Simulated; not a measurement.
Relaxing antimony (A7 rhombohedral)

Theory: DFT, LDA (PW92), plane waves (420 eV) with PAW, scalar-relativistic. (PAW data from PBE, frozen cores regenerated.)

k-point mesh 9×9×9, Fermi-Dirac smearing 0.1 eV, no spin polarisation. Cell and atoms relax.

Starting structure:

```yaml
crystal:
  lattice:
    - [2.1540983456, 1.2436692597, 3.7580152782]
    - [-2.1540983456, 1.2436692597, 3.7580152782]
    - [0.0, -2.4873385193, 3.7580152782]
  atoms:
    - { symbol: Sb, position: [0.233, 0.233, 0.233] }
    - { symbol: Sb, position: [0.767, 0.767, 0.767] }
hamiltonian:
  xc: lda
  pseudopotentials:
    kind: paw
    paw:
      Sb: "pseudopotentials/Sb.paw"
basis:
  ecutwfc: 420
  fft_grid_basis: typed
kpoints:
  mp_grid: { grid: [9, 9, 9], shift: [0, 0, 0] }
magnetization:
  spin_polarized: false
scf:
  occupations: { method: fermi_dirac, width: 0.1 }
relax:
  max_steps: 60
  f_tol: 0.01
  cell: {}
```

Question: What cell does the relaxation end in?

Answer: R-3m with a = 4.291 Å, c = 10.976 Å (c/a = 2.558); 29.17 Å³ per atom against 30.20 at the start (-3.4 %).

Question: How much energy does the relaxation gain?

Answer: 5.4 meV per atom.

Path of the relaxation (the plane waves are chosen anew near the end, which can shift the energy a little):

```json
{"step": "0", "E − E(final) (meV/atom)": "5.44", "V (Å³/atom)": "30.203", "P (GPa)": "-1.03", "max force (eV/Å)": "0.099"}
{"step": "1", "E − E(final) (meV/atom)": "0.87", "V (Å³/atom)": "29.092", "P (GPa)": "0.44", "max force (eV/Å)": "0.046"}
{"step": "2", "E − E(final) (meV/atom)": "-0.05", "V (Å³/atom)": "29.213", "P (GPa)": "0.00", "max force (eV/Å)": "0.005"}
{"step": "3", "E − E(final) (meV/atom)": "-0.23", "V (Å³/atom)": "29.166", "P (GPa)": "0.03", "max force (eV/Å)": "0.012"}
{"step": "4", "E − E(final) (meV/atom)": "-0.24", "V (Å³/atom)": "29.174", "P (GPa)": "0.00", "max force (eV/Å)": "0.001"}
{"step": "5", "E − E(final) (meV/atom)": "0.00", "V (Å³/atom)": "29.174", "P (GPa)": "0.00", "max force (eV/Å)": "0.001"}
```

Run time: a run of the calculation behind this (2 atoms in its input) took 11 s of wall time on 4 threads (processor not recorded). The program was a development build.
